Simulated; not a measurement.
**ZrO2: the effect of Hubbard term**

ZrO2:

```
Zr O
1.0
     5.26000    0.00000    0.00000
     0.00000    5.06800    0.00000
     0.00000    0.00000    5.07700
Zr O
4 8
Direct
  0.53000 0.73300 0.25000
  0.47000 0.26700 0.75000
  0.03000 0.26700 0.25000
  0.97000 0.73300 0.75000
  0.72900 0.46300 0.50000
  0.27100 0.53700 0.00000
  0.22900 0.53700 0.50000
  0.77100 0.46300 0.00000
  0.86100 0.93200 0.39400
  0.13900 0.06800 0.89400
  0.36100 0.06800 0.39400
  0.63900 0.93200 0.89400
```

Measurements of this composition are mostly on another form, of space group No. 14.

Alike in all runs:

```yaml
Program: an electronic-structure code
Task: single point
Functional: PBE
Potentials_or_basis: built-in PAW
Cutoff: "420 eV (not typed: the program's choice for these potentials)"
k_mesh: 4 × 4 × 4
Occupations: fermi-dirac, width 0.05 eV
Spin: no spin polarisation
Hubbard_projectors: ortho-atomic (the default)
Double_counting: fll (the default)
```

```tsv
Hubbard term	gap on the mesh (eV)	pressure (GPa)	largest force (eV/Å)
none	3.88	6.2	0.24
Zr d U = 2 eV	4.24	8.6	0.22
Zr d U = 3 eV	4.43	9.9	0.22
Zr d U = 4 eV	?	?	?
```

Question: What does the run with Hubbard term Zr d U = 4 eV give?

Answer: gap on the mesh 4.62 eV; pressure 11.2 GPa; largest force 0.23 eV/Å.

Worked out: A straight line through the other rows of the gap on the mesh, of slope 0.183 eV per eV, extrapolates to 4.61 eV, against the run's 4.62. A straight line through the other rows of the pressure, of slope 1.23 GPa per eV, extrapolates to 11.1 GPa, against the run's 11.2. A straight line through the other rows of the largest force, of slope -0.00714 eV/Å per eV, extrapolates to 0.21 eV/Å, against the run's 0.23.

A k mesh can miss the band edges.

Wall times with 12 atoms in the input: PBE single point, 5.5 s; PBE+U single point (3 runs), 7.4 to 9 s each. They ran on 4 threads of Arm Neoverse V1. Launch command: `dft run input.yaml --threads 4 --pin off --max-ram 11264MiB --backend cpu --events-out ev --progress --plain --runs-dir out`. This isn't a like-for-like benchmark. The hosts were shared, and the program was a development build.
